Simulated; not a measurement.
# TlSe: from the listed structure to its properties, part 2 of 3

This session takes TlSe and sets out to relax cell and atoms and see whether it has a gap, which orbitals make up the states near it and how charge is shared.

DFT PBE+D3(BJ), scalar-relativistic, plane waves, PAW. The steps go on from the part before.

**3. Full relaxation**

Edit input.yaml of step 2 so:

```diff
@@ -17,3 +17,3 @@
 kpoints:
-  mp_grid: { grid: [4, 4, 4] }
+  mp_grid: { grid: [8, 8, 8] }
 hamiltonian:
@@ -22,3 +22,3 @@
 scf:
-  occupations: { method: gaussian, width: 0.1 }
+  occupations: { method: gaussian, width: 0.02 }
 output:
@@ -27 +27,10 @@
   eigenvalues: true
+  write_density: true
+  write_potential: true
+  elf: true
+  volumetric_format: npy
+relax:
+  adjacent_minimum: "off"
+  f_tol: 0.005
+  max_steps: 80
+  cell: { stress_tol: 0.05 }
```

Started as:

```console
> dft run input.yaml --threads 4 --pin off --max-ram 10240MiB --backend cpu --events-out ev --progress --plain --runs-dir out
```

Standard output:

```text
Warning: RAYON_NUM_THREADS=4 ignored (pool sized by the plan → 4); use --threads N
Engine: dft, x86_64-unknown-linux-gnu
[... 4 set-up lines as earlier in the session ...]
  parameter kappa = 0.804
  parameter beta = 0.06672455060314922
  exchange = pbe_x(kappa = kappa, mu = beta*pi^2/3)
  correlation = pbe_c(beta = beta)
Crystal: 8 atoms, lattice volume = 224.189 Å³
Basis set: ecut = 420 eV, 4351 PW (Γ), exchange–correlation on 90×90×90 points (8 copies of the dense FFT grid, shifted against one another)
Bands: 70, of which v1, the nominal top of the filled ones, is band 58 counted from 1 (57 counted from 0)
[... 2 set-up lines as earlier in the session ...]
k-points: 59 of 512
Non-local potential: Tl, projectors of the file, l = 0: 2, l = 1: 2, l = 2: 2, l = 3: 1
Non-local potential: Se, projectors of the file, l = 0: 2, l = 1: 2, l = 2: 3, l = 3: 1
PAW form: soft (Blöchl's): semilocal exchange-correlation on the pseudo side does not see the compensation charge
PAW one-centre angular grid: Tl, 590 points (default); XC on 64 Gauss nodes
PAW one-centre angular grid: Se, 590 points (default); XC on 64 Gauss nodes
Initial density: superposition of atomic densities (neutral atoms: chi_scale 0, normalization atom), corrected by the library's trained network
Initial wavefunctions: pseudopotential atomic-orbital guess
Functional: x = pbe(κ = 0.804, μ = 0.2195149727645171), c = pbe(β = 0.06672455060314922)
SCF iter   1: F=—  HF=-67657.606772 eV  |F-HF|=—  |Δ(HF+E_count)|=         —  Δρ=7.23e-4  dr2=7.08e-4  ethr=1.77e-3  ⟨swp⟩=6.1  Hψ=16098  notcnv=0  defer=4
preconditioner: auto → Resta (q_TF=auto, 2.445 Å⁻¹)  ε∞=4.2  [insulator: Δε(μ)=0.034 eV  Ē_g=12.061 eV  σ=0.020 eV  W_gap=0.73  n_scr=54 (ndim 8)  ℏωp=21.6 eV  f_vac=0.000  D(μ)=0.20/eV (n_scr^D=0)  ε∞_Penn≈4.2]
SCF iter   2: F=—  HF=-67657.607280 eV  |F-HF|=—  |Δ(HF+E_count)|=   5.08e-4  Δρ=4.12e-4  dr2=2.58e-4  ethr=6.10e-7  ⟨swp⟩=2.1  Hψ=5733  notcnv=0  defer=235
SCF iter   3: F=—  HF=-67657.607633 eV  |F-HF|=—  |Δ(HF+E_count)|=   3.53e-4  Δρ=4.48e-5  dr2=3.87e-6  ethr=2.22e-7  ⟨swp⟩=2.0  Hψ=6022  notcnv=0  defer=235
SCF iter   4: F=—  HF=-67657.607602 eV  |F-HF|=—  |Δ(HF+E_count)|=   3.06e-5  Δρ=1.41e-5  dr2=3.06e-7  ethr=3.34e-9  ⟨swp⟩=2.0  Hψ=6043  notcnv=0  defer=235
iter 5 did not close the SCF: its close was put off for the readings that it lacked (scf_convergence_deferred on its scf_iter line)
SCF iter   5: F=-67657.607603 eV  HF=-67657.607603 eV  |F-HF|=4.48e-8  |Δ(HF+E_count)|=   4.53e-7  Δρ=2.85e-6  dr2=2.47e-8  ethr=2.64e-10  ⟨swp⟩=2.0  Hψ=7203  notcnv=0  defer=235
SCF iter   6: F=-67657.607603 eV  HF=-67657.607603 eV  |F-HF|=2.81e-9  |Δ(HF+E_count)|=   1.34e-8  Δρ=1.21e-6  dr2=3.84e-9  ethr=2.13e-11  ⟨swp⟩=9.1  Hψ=26356  notcnv=0
SCF 1 converged in 6 iterations: F = -67657.607603 eV  dr2 = 3.84e-9
relax step   1: F+E_penalty+E_count = -67657.60760285 eV  Δ(F+E_penalty+E_count) = +0.000e0 eV  max|allowed force component| = 2.951e-1 eV/Å  Δτ_max = 0.0000 Å  P = +1.336 GPa  Ω = 224.189 Å³  (6 SCF iters, dr2 threshold 1.00e-7 eV, accepted)
Crystal: 8 atoms, lattice volume = 226.869 Å³
Basis set: ecut = 420 eV, 4375 PW (Γ), exchange–correlation on 90×90×90 points (8 copies of the dense FFT grid, shifted against one another)
Initial density: handed on by an earlier stage of this run
Initial wavefunctions: those handed on with the density
iter 1 solved again at ethr=3.87e-5 eV; its pass at ethr=3.10e-3 eV (dr2=4.49e-2 eV) is discarded
SCF iter   1: F=—  HF=-67657.661444 eV  |F-HF|=—  |Δ(HF+E_count)|=         —  Δρ=5.18e-3  dr2=4.56e-2  ethr=3.87e-5  ⟨swp⟩=2.5  Hψ=18470  notcnv=0
preconditioner: auto → Resta (q_TF=auto, 2.440 Å⁻¹)  ε∞=4.3  [insulator: Δε(μ)=0.143 eV  Ē_g=11.914 eV  σ=0.020 eV  W_gap=0.63  n_scr=54 (ndim 8)  ℏωp=21.5 eV  f_vac=0.000  D(μ)=0.87/eV (n_scr^D=0)  ε∞_Penn≈4.3]
SCF iter   2: F=—  HF=-67657.647670 eV  |F-HF|=—  |Δ(HF+E_count)|=   1.38e-2  Δρ=2.30e-3  dr2=8.03e-3  ethr=3.87e-5  ⟨swp⟩=2.2  Hψ=5550  notcnv=0
SCF iter   3: F=—  HF=-67657.645698 eV  |F-HF|=—  |Δ(HF+E_count)|=   1.97e-3  Δρ=3.70e-4  dr2=3.63e-4  ethr=6.93e-6  ⟨swp⟩=2.1  Hψ=8267  notcnv=0
SCF iter   4: F=—  HF=-67657.645756 eV  |F-HF|=—  |Δ(HF+E_count)|=   5.77e-5  Δρ=1.50e-4  dr2=6.05e-5  ethr=3.13e-7  ⟨swp⟩=2.0  Hψ=7871  notcnv=0
SCF iter   5: F=—  HF=-67657.645767 eV  |F-HF|=—  |Δ(HF+E_count)|=   1.11e-5  Δρ=3.78e-5  dr2=3.08e-6  ethr=5.21e-8  ⟨swp⟩=2.0  Hψ=7552  notcnv=0
SCF iter   6: F=-67657.645769 eV  HF=-67657.645769 eV  |F-HF|=1.50e-9  |Δ(HF+E_count)|=   1.64e-6  Δρ=1.08e-5  dr2=2.75e-7  ethr=6.90e-10  ⟨swp⟩=10.3  Hψ=35097  notcnv=0
SCF 2 converged in 6 iterations: F = -67657.645769 eV  dr2 = 2.75e-7
relax step   2: F+E_penalty+E_count = -67657.64576865 eV  Δ(F+E_penalty+E_count) = -3.817e-2 eV  max|allowed force component| = 1.281e-1 eV/Å  Δτ_max = 0.0763 Å  P = -0.610 GPa  Ω = 226.869 Å³  energy of the carried Pulay correction = -5.573e-4 eV  (6 SCF iters, dr2 threshold 8.00e-7 eV, accepted)
Crystal: 8 atoms, lattice volume = 225.969 Å³
Basis set: ecut = 420 eV, 4367 PW (Γ), exchange–correlation on 90×90×90 points (8 copies of the dense FFT grid, shifted against one another)
iter 1 solved again at ethr=3.79e-6 eV; its pass at ethr=3.10e-3 eV (dr2=4.39e-3 eV) is discarded
SCF iter   1: F=—  HF=-67657.658831 eV  |F-HF|=—  |Δ(HF+E_count)|=         —  Δρ=1.57e-3  dr2=4.23e-3  ethr=3.79e-6  ⟨swp⟩=3.1  Hψ=16780  notcnv=0
preconditioner: auto → Resta (q_TF=auto, 2.441 Å⁻¹)  ε∞=4.2  [insulator: Δε(μ)=0.166 eV  Ē_g=11.947 eV  σ=0.020 eV  W_gap=0.67  n_scr=54 (ndim 8)  ℏωp=21.5 eV  f_vac=0.000  D(μ)=1.00/eV (n_scr^D=0)  ε∞_Penn≈4.2]
SCF iter   2: F=—  HF=-67657.657581 eV  |F-HF|=—  |Δ(HF+E_count)|=   1.25e-3  Δρ=6.87e-4  dr2=7.30e-4  ethr=3.65e-6  ⟨swp⟩=2.1  Hψ=5647  notcnv=0
SCF iter   3: F=—  HF=-67657.657365 eV  |F-HF|=—  |Δ(HF+E_count)|=   2.16e-4  Δρ=1.11e-4  dr2=3.15e-5  ethr=6.29e-7  ⟨swp⟩=2.0  Hψ=8239  notcnv=0
SCF iter   4: F=—  HF=-67657.657378 eV  |F-HF|=—  |Δ(HF+E_count)|=   1.35e-5  Δρ=3.79e-5  dr2=3.46e-6  ethr=2.72e-8  ⟨swp⟩=2.0  Hψ=7552  notcnv=0
iter 5 did not close the SCF: its close was put off for the readings that it lacked (scf_convergence_deferred on its scf_iter line)
SCF iter   5: F=-67657.657376 eV  HF=-67657.657376 eV  |F-HF|=1.04e-7  |Δ(HF+E_count)|=   2.07e-6  Δρ=1.58e-5  dr2=4.73e-7  ethr=2.99e-9  ⟨swp⟩=2.0  Hψ=7552  notcnv=0
SCF iter   6: F=-67657.657376 eV  HF=-67657.657376 eV  |F-HF|=2.36e-8  |Δ(HF+E_count)|=   2.07e-7  Δρ=5.43e-6  dr2=6.54e-8  ethr=4.08e-10  ⟨swp⟩=6.1  Hψ=26559  notcnv=0
SCF 3 converged in 6 iterations: F = -67657.657376 eV  dr2 = 6.54e-8
relax step   3: F+E_penalty+E_count = -67657.65737633 eV  Δ(F+E_penalty+E_count) = -1.161e-2 eV  max|allowed force component| = 1.100e-2 eV/Å  Δτ_max = 0.0234 Å  P = -0.093 GPa  Ω = 225.969 Å³  energy of the carried Pulay correction = -3.714e-4 eV  (6 SCF iters, dr2 threshold 8.00e-7 eV, accepted)
Crystal: 8 atoms, lattice volume = 225.599 Å³
iter 1 solved again at ethr=1.71e-8 eV; its pass at ethr=3.10e-3 eV (dr2=1.99e-5 eV) is discarded
SCF iter   1: F=—  HF=-67657.657603 eV  |F-HF|=—  |Δ(HF+E_count)|=         —  Δρ=8.88e-5  dr2=1.67e-5  ethr=1.71e-8  ⟨swp⟩=2.1  Hψ=15731  notcnv=0
preconditioner: auto → Resta (q_TF=auto, 2.442 Å⁻¹)  ε∞=4.2  [insulator: Δε(μ)=0.166 eV  Ē_g=11.957 eV  σ=0.020 eV  W_gap=0.67  n_scr=54 (ndim 8)  ℏωp=21.6 eV  f_vac=0.000  D(μ)=0.99/eV (n_scr^D=0)  ε∞_Penn≈4.2]
SCF iter   2: F=—  HF=-67657.657599 eV  |F-HF|=—  |Δ(HF+E_count)|=   4.22e-6  Δρ=4.28e-5  dr2=4.02e-6  ethr=1.44e-8  ⟨swp⟩=2.0  Hψ=4616  notcnv=0
SCF iter   3: F=—  HF=-67657.657598 eV  |F-HF|=—  |Δ(HF+E_count)|=   8.40e-7  Δρ=7.63e-6  dr2=2.36e-7  ethr=3.47e-9  ⟨swp⟩=3.0  Hψ=7552  notcnv=0
iter 4 did not close the SCF: its close was put off for the readings that it lacked (scf_convergence_deferred on its scf_iter line)
SCF iter   4: F=-67657.657598 eV  HF=-67657.657598 eV  |F-HF|=5.82e-11  |Δ(HF+E_count)|=   1.82e-8  Δρ=1.77e-6  dr2=8.92e-9  ethr=2.03e-10  ⟨swp⟩=2.0  Hψ=6282  notcnv=0
iter 5 did not close the SCF: its close was put off for the readings that it lacked (scf_convergence_deferred on its scf_iter line)
SCF iter   5: F=-67657.657598 eV  HF=-67657.657598 eV  |F-HF|=8.00e-10  |Δ(HF+E_count)|=   2.85e-9  Δρ=6.96e-7  dr2=1.51e-9  ethr=7.69e-12  ⟨swp⟩=2.0  Hψ=7552  notcnv=0
SCF iter   6: F=-67657.657598 eV  HF=-67657.657598 eV  |F-HF|=0.00e0  |Δ(HF+E_count)|=  1.89e-10  Δρ=2.63e-7  dr2=1.19e-10  ethr=1.30e-12  ⟨swp⟩=4.3  Hψ=22339  notcnv=0
SCF 4 converged in 6 iterations: F = -67657.657598 eV  dr2 = 1.19e-10
relax step   4: F+E_penalty+E_count = -67657.65759785 eV  Δ(F+E_penalty+E_count) = -2.215e-4 eV  max|allowed force component| = 1.096e-3 eV/Å  Δτ_max = 0.0012 Å  P = -0.004 GPa  Ω = 225.599 Å³  energy of the carried Pulay correction = -2.946e-4 eV  (6 SCF iters, dr2 threshold 2.20e-8 eV, accepted)
Initial wavefunctions: pseudopotential atomic-orbital guess (no wavefunctions were taken with the density)
iter 1 solved again at ethr=1.21e-7 eV; its pass at ethr=3.10e-3 eV (dr2=1.40e-4 eV) is discarded
SCF iter   1: F=—  HF=-67657.656029 eV  |F-HF|=—  |Δ(HF+E_count)|=         —  Δρ=2.42e-4  dr2=2.83e-6  ethr=1.21e-7  ⟨swp⟩=3.1  Hψ=25026  notcnv=0
SCF iter   2: F=—  HF=-67657.657418 eV  |F-HF|=—  |Δ(HF+E_count)|=   1.39e-3  Δρ=1.22e-4  dr2=7.10e-7  ethr=2.44e-9  ⟨swp⟩=2.0  Hψ=5323  notcnv=0
SCF iter   3: F=—  HF=-67657.657903 eV  |F-HF|=—  |Δ(HF+E_count)|=   4.85e-4  Δρ=1.87e-6  dr2=6.11e-10  ethr=6.12e-10  ⟨swp⟩=2.0  Hψ=6358  notcnv=0
SCF iter   4: F=—  HF=-67657.657903 eV  |F-HF|=—  |Δ(HF+E_count)|=   1.01e-7  Δρ=2.29e-7  dr2=8.93e-11  ethr=1.00e-12  ⟨swp⟩=2.0  Hψ=6407  notcnv=0
iter 5 did not close the SCF: its close was put off for the readings that it lacked (scf_convergence_deferred on its scf_iter line)
SCF iter   5: F=-67657.657903 eV  HF=-67657.657903 eV  |F-HF|=1.46e-11  |Δ(HF+E_count)|=  2.47e-10  Δρ=7.17e-8  dr2=1.28e-11  ethr=1.00e-12  ⟨swp⟩=1.4  Hψ=4160  notcnv=0
iter 6 did not close the SCF: its close was put off for the readings that it lacked (scf_convergence_deferred on its scf_iter line)
SCF iter   6: F=-67657.657903 eV  HF=-67657.657903 eV  |F-HF|=1.46e-11  |Δ(HF+E_count)|=    0.00e0  Δρ=2.90e-8  dr2=3.16e-12  ethr=1.00e-12  ⟨swp⟩=1.0  Hψ=4130  notcnv=0
iter 7 did not close the SCF: its close was put off for the readings that it lacked (scf_convergence_deferred on its scf_iter line)
SCF iter   7: F=-67657.657903 eV  HF=-67657.657903 eV  |F-HF|=2.91e-11  |Δ(HF+E_count)|=  1.46e-11  Δρ=9.77e-9  dr2=3.02e-13  ethr=1.00e-12  ⟨swp⟩=1.0  Hψ=4130  notcnv=0
iter 8 did not close the SCF: its close was put off for the readings that it lacked (scf_convergence_deferred on its scf_iter line)
SCF iter   8: F=-67657.657903 eV  HF=-67657.657903 eV  |F-HF|=1.46e-11  |Δ(HF+E_count)|=    0.00e0  Δρ=1.28e-9  dr2=4.29e-15  ethr=1.00e-12  ⟨swp⟩=1.0  Hψ=4130  notcnv=0
SCF iter   9: F=-67657.657903 eV  HF=-67657.657903 eV  |F-HF|=1.46e-11  |Δ(HF+E_count)|=    0.00e0  Δρ=4.76e-10  dr2=7.11e-16  ethr=1.00e-12  ⟨swp⟩=2.0  Hψ=11349  notcnv=0
SCF 5 converged in 9 iterations: F = -67657.657903 eV  dr2 = 7.11e-16
relax step   5: F+E_penalty+E_count = -67657.65790300 eV  Δ(F+E_penalty+E_count) = -3.051e-4 eV  max|allowed force component| = 1.067e-3 eV/Å  Δτ_max = 0.0000 Å  P = -0.005 GPa  Ω = 225.599 Å³  stress off target by 8.99e-3 GPa  SCF on the basis re-selected at this cell (its energy is not comparable with the rows above)  (9 SCF iters)
basis re-selected at this cell: Δ(F+E_penalty+E_count) = -3.051e-4 eV, ΔP = -0.001 GPa vs the last step (what re-selecting the basis moved, of the pressure what is left beyond the Pulay correction that the steps carried, after the strain that the cell walked since its last selection, with what the two solves' SCF thresholds leave and, on support functions, any second-order correction that the steps lacked; it is no measure of the basis error at this ecutwfc). This SCF's stress stands 8.99e-3 GPa from its target on what of the cell is left free (relax.cell.stress_tol is 5.00e-2 GPa) and its largest allowed force component is 1.07e-3 eV/Å (relax.f_tol is 5.00e-3 eV/Å): within both
SCF converged after 9 iterations
Free energy (F): -67657.657903 eV
Harris-Foulkes:  -67657.657903 eV  (|F-HF|=1.46e-11)
Internal energy: -67657.657706 eV  (E = F + TS)
E sigma→0 (E₀):  -67657.657804 eV
Entropy (-TS):   -0.000197 eV (-0.025 meV/atom)
Fermi energy:    8.296515 eV
--- Per-component energies (eV) ---
  E_band       = -1562.659827
  E_kinetic    = 1810.677459
  E_local      = -13742.171815  (includes V_loc(G=0)·N_el)
  E_nonlocal   = -1110.995944
  E_hartree    = 6331.225082
  E_xc         = -1336.262713
  E_vxc        = -956.791285  (∫ρ·V_xc dr)
  E_paw        = -48308.728573  (= ΣΔE_a)
  E_vpaw       = -225.826196  (= ΣTr[D̂ρ^β])
  E_aug_tail   = -0.002208  (compensation charges beyond the density's cutoff)
  E_ewald      = -11298.751023
  E_disp       = -2.647970  (pairwise vdW)
  E_smearing   = -0.000197  (= −TS)
  E_closure    = 0.000000  (closes the sum)
  Σ components = -67657.657903   (vs F -67657.657903, Δ=0.00e0)
--- Forces (eV/Å), atoms counted from 1 ---
  atom   1  Tl    -0.00000000     0.00000000     0.00000000
  atom   2  Tl    -0.00000000     0.00000000     0.00000000
  atom   3  Tl     0.00000000     0.00000000     0.00000000
  atom   4  Tl     0.00000000     0.00000000     0.00000000
  atom   5  Se     0.00106708     0.00106708     0.00000000
  atom   6  Se    -0.00106708     0.00106708     0.00000000
  atom   7  Se    -0.00106708    -0.00106708     0.00000000
  atom   8  Se     0.00106708    -0.00106708    -0.00000000
  max |Σ_I F_I| component: 1.43e-17 eV/Å
--- Stress (GPa, compression-positive) ---
       -0.008985       0.000000      -0.000000
        0.000000      -0.008985       0.000000
        0.000000      -0.000000       0.002323
  P = ⅓ Tr σ = -0.0052 GPa (-0.052 kbar)
--- Band table (eV; the first three rows and the last of 59) ---
  k-point 0: bands = ["-39.0964", "-39.0964", "-39.0964", "-39.0963", "-39.0950", "-39.0949", "-39.0947", "-39.0947", "-39.0071", "-39.0071", "-39.0070", "-39.0070", "-38.9866", "-38.9866", "-38.9866", "-38.9865", "-38.9648", "-38.9647", "-38.9646", "-38.9646", "-5.0972", "-4.6326", "-4.6326", "-4.6009", "-3.3525", "-3.1682", "-3.1258", "-3.1166", "-3.1166", "-3.0756", "-2.9195", "-2.7513", "-2.7209", "-2.7209", "-2.6857", "-2.4731", "-2.4729", "-2.4708", "-2.4170", "-2.4170", "-2.3271", "-2.2856", "-2.2240", "-2.2240", "2.2140", "2.3305", "3.3781", "4.1298", "4.1853", "4.5995", "4.5995", "4.7609", "4.7609", "5.2006", "7.0216", "7.0216", "7.1351", "7.4243", "9.2191", "9.8075", "11.6537", "12.6138", "12.6138", "13.3402", "13.3402", "13.5029", "13.5029", "14.0535", "14.4015", "14.4015"]
  k-point 1: bands = ["-39.0964", "-39.0964", "-39.0964", "-39.0963", "-39.0950", "-39.0949", "-39.0947", "-39.0947", "-39.0071", "-39.0071", "-39.0070", "-39.0070", "-38.9866", "-38.9866", "-38.9866", "-38.9865", "-38.9648", "-38.9647", "-38.9646", "-38.9646", "-5.0708", "-4.6429", "-4.6296", "-4.5840", "-3.3483", "-3.1702", "-3.1233", "-3.1168", "-3.1166", "-3.0740", "-2.9184", "-2.7513", "-2.7399", "-2.7119", "-2.6894", "-2.4832", "-2.4737", "-2.4723", "-2.4176", "-2.4171", "-2.3293", "-2.2975", "-2.2554", "-2.2373", "2.1458", "2.2552", "3.2249", "3.8539", "4.2349", "4.7379", "4.7933", "4.9766", "5.0734", "5.3686", "6.8232", "7.1295", "7.1779", "7.4867", "9.1376", "9.7234", "11.3966", "12.5386", "12.7816", "12.9525", "12.9736", "13.3289", "13.5480", "13.9689", "14.3133", "14.3209"]
  k-point 2: bands = ["-39.0965", "-39.0964", "-39.0964", "-39.0963", "-39.0949", "-39.0949", "-39.0947", "-39.0947", "-39.0071", "-39.0071", "-39.0070", "-39.0070", "-38.9866", "-38.9866", "-38.9866", "-38.9865", "-38.9648", "-38.9647", "-38.9646", "-38.9646", "-4.9991", "-4.6686", "-4.6222", "-4.5475", "-3.3357", "-3.1748", "-3.1175", "-3.1169", "-3.1166", "-3.0700", "-2.9155", "-2.7797", "-2.7515", "-2.7173", "-2.6856", "-2.5107", "-2.4759", "-2.4757", "-2.4190", "-2.4173", "-2.3345", "-2.3298", "-2.3205", "-2.2708", "2.0499", "2.1025", "2.8797", "3.5421", "4.4163", "4.7756", "5.2856", "5.5610", "5.7033", "5.7725", "6.4945", "7.0857", "7.4501", "7.4778", "9.0578", "9.4774", "10.8813", "12.1054", "12.1738", "12.2805", "13.0840", "13.1703", "13.4116", "13.6499", "13.9679", "14.2129"]
  k-point 58: bands = ["-39.0965", "-39.0964", "-39.0963", "-39.0963", "-39.0949", "-39.0949", "-39.0948", "-39.0948", "-39.0071", "-39.0071", "-39.0070", "-39.0070", "-38.9866", "-38.9866", "-38.9866", "-38.9865", "-38.9647", "-38.9647", "-38.9647", "-38.9646", "-4.7160", "-4.7160", "-4.5143", "-4.4976", "-3.2738", "-3.2007", "-3.1250", "-3.1197", "-3.1197", "-3.0807", "-2.9268", "-2.7463", "-2.7398", "-2.7398", "-2.7373", "-2.5969", "-2.5969", "-2.5032", "-2.4804", "-2.4521", "-2.4310", "-2.4191", "-2.4191", "-2.3446", "1.3972", "1.6213", "1.7815", "4.7092", "5.5349", "6.1159", "6.1762", "6.1762", "6.4279", "6.4279", "6.8990", "6.8990", "7.3675", "8.4567", "9.0507", "9.4658", "10.2172", "10.5550", "10.5550", "10.9560", "10.9560", "11.8018", "12.9883", "12.9883", "13.6003", "14.1726"]
--- Relaxed structure (4 steps of the walk, 4 accepted, 1 SCFs on fresh bases) ---
  F+E_penalty+E_count = -67657.65790300 eV   max|allowed force component| = 1.067e-3 eV/Å   (the final SCF, on the basis selected at the relaxed cell)
  cell:  # Å, volume = 225.5993 Å³
    - [-4.003711118337321, 4.003711118337321, 3.518457167730971]
    - [4.003711118337321, -4.003711118337321, 3.518457167730971]
    - [4.003711118337321, 4.003711118337321, -3.518457167730971]
  atoms:
    - { symbol: Tl, position: [0.25, 0.25, -5.373695306271671e-19] }
    - { symbol: Tl, position: [0.7499999999999999, 0.7499999999999999, -5.373695306271671e-19] }
    - { symbol: Tl, position: [0.75, 0.25, 0.5] }
    - { symbol: Tl, position: [0.25, 0.75, 0.5] }
    - { symbol: Se, position: [0.6829571926578837, 0.18295719265788363, 0.8659143853157674] }
    - { symbol: Se, position: [0.18295719265788363, 0.3170428073421164, 0.5] }
    - { symbol: Se, position: [0.3170428073421164, 0.8170428073421163, 0.13408561468423275] }
    - { symbol: Se, position: [0.8170428073421164, 0.6829571926578836, 0.5] }
```

It took 67 s on 4 threads of an x86-64 CPU, shared host; peak memory 1.2 GiB.

Relaxation path:

```
step  energy from step 1 (eV/cell)  largest force component (eV/Å)  pressure (GPa)  volume (Å³)
   1                        0.0000                          0.2951            1.34       224.19
   2                       -0.0382                          0.1281           -0.61       226.87
   3                       -0.0498                          0.0110           -0.09       225.97
   4                       -0.0500                          0.0011            0.00       225.60
   5                       -0.0503                          0.0011           -0.01       225.60
```

Step 1 is the start. Step 5 repeats the geometry before it on a plane-wave basis chosen anew for that cell, so its energy need not be comparable with the rows above.

Lengths and angles in the start's conventional setting:

|  | before | after | change |
| --- | --- | --- | --- |
| a (Å) | 8.020 | 8.007 | -0.2 % |
| b (Å) | 8.020 | 8.007 | -0.2 % |
| c (Å) | 6.971 | 7.037 | +0.9 % |
| volume (Å³/atom) | 28.02 | 28.20 | +0.6 % |
| shortest distance (Å) | 2.670 | 2.718 | +1.8 % |
| space group (0.01 Å) | I4/mcm | I4/mcm | same |

The run keeps the 16 symmetry operations of the start, so it could not have lowered the symmetry.

The maps below are laid out on this run's own conventional cell (a, b, c = 8.007, 8.007, 7.037 Å).

Density in a lattice plane of the grid's cell (edges 8.01 and 7.04 Å, at 0.000 of the third edge), which holds Tl.

Ten even steps from '0' (0.05 e/Å³) to '9' (7.96 e/Å³):
```
000000000000000000000000
000000000000000000000000
321000000012321000000012
962000000026962000000026
962000000026962000000026
321000000012321000000012
000000000000000000000000
000000000000000000000000
000000000000000000000000
000000000000000000000000
000000000000000000000000
321000000012321000000012
962000000026962000000026
962000000026962000000026
321000000012321000000012
000000000000000000000000
000000000000000000000000
000000000000000000000000
```
Columns run along the first of these edges and rows up along the second, over one cell in 24 and 18 even steps from the bottom left corner. Atoms in the plane (fractional): Tl at (0.00, 0.25), Tl at (0.00, 0.75), Tl at (0.50, 0.75), Tl at (0.50, 0.25).

ELF in the same plane.

Values, 10 rows by 12 columns:
```
0.40 0.32 0.10 0.24 0.29 0.26 0.32 0.26 0.29 0.24 0.10 0.32
0.03 0.38 0.26 0.06 0.22 0.33 0.02 0.33 0.22 0.06 0.25 0.38
0.03 0.38 0.25 0.06 0.22 0.33 0.02 0.33 0.22 0.06 0.26 0.38
0.40 0.32 0.10 0.24 0.29 0.26 0.32 0.26 0.29 0.24 0.10 0.32
0.07 0.06 0.10 0.44 0.45 0.20 0.10 0.20 0.45 0.44 0.10 0.06
0.40 0.32 0.10 0.24 0.29 0.26 0.32 0.26 0.29 0.24 0.10 0.32
0.03 0.38 0.26 0.06 0.22 0.33 0.02 0.33 0.22 0.06 0.25 0.38
0.03 0.38 0.25 0.06 0.22 0.33 0.02 0.33 0.22 0.06 0.26 0.38
0.40 0.32 0.10 0.24 0.29 0.26 0.32 0.26 0.29 0.24 0.10 0.32
0.07 0.06 0.10 0.44 0.45 0.20 0.10 0.20 0.45 0.44 0.10 0.06
```
Columns run along the first of these edges and rows up along the second, over one cell in 12 and 10 even steps from the bottom left corner. Atoms in the plane (fractional): Tl at (0.00, 0.25), Tl at (0.00, 0.75), Tl at (0.50, 0.75), Tl at (0.50, 0.25).

Both are smooth fields of the valence electrons: close to the nuclei they are not physical.

The highest ELF values outside the cores: 0.85 beside Se, off the lines to its neighbours, 0.9 Å from Se.

(Continued in part 3 of 3.)
